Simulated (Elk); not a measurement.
The system is TiO2 (Anatase).

```
CELL_PARAMETERS angstrom
-1.89210 1.89210 4.75730
1.89210 -1.89210 4.75730
1.89210 1.89210 -4.75730
ATOMIC_POSITIONS crystal
Ti 0.75000 0.25000 0.50000
Ti 0.00000 0.00000 0.00000
O 0.79190 0.79190 0.00000
O 0.54190 0.04190 0.50000
O 0.95810 0.45810 0.50000
O 0.20810 0.20810 0.00000
```

Base run:

```yaml
Program: Elk 11.2.3 (patched build)
Functional: TB-mBJ
Potentials_or_basis: APW+lo
rgkmax: 8
k_mesh: 10 × 10 × 10
Occupations: fermi-dirac, width 0.05 eV
Spin: no spin polarisation
```

Its results: band gap on the k mesh 2.90 eV, indirect (least direct gap 3.25 eV).

Q: The run is repeated on the same cell with these changes: functional from TB-mBJ to PBEsol. What comes out?

A: Band gap on the k mesh 2.08 eV, indirect (least direct gap 2.42 eV).

Caveats: this is a model potential without an energy functional, so only levels have meaning (some runs).

Wall times with 6 atoms in the input: PBEsol band structure, 1.7 min; TB-mBJ band structure, 9 min. They ran on 8 threads of AMD EPYC 9R45 (Zen 5). Launch command: `OMP_NUM_THREADS=8 elk`. This isn't a like-for-like benchmark. The hosts were shared with other jobs.
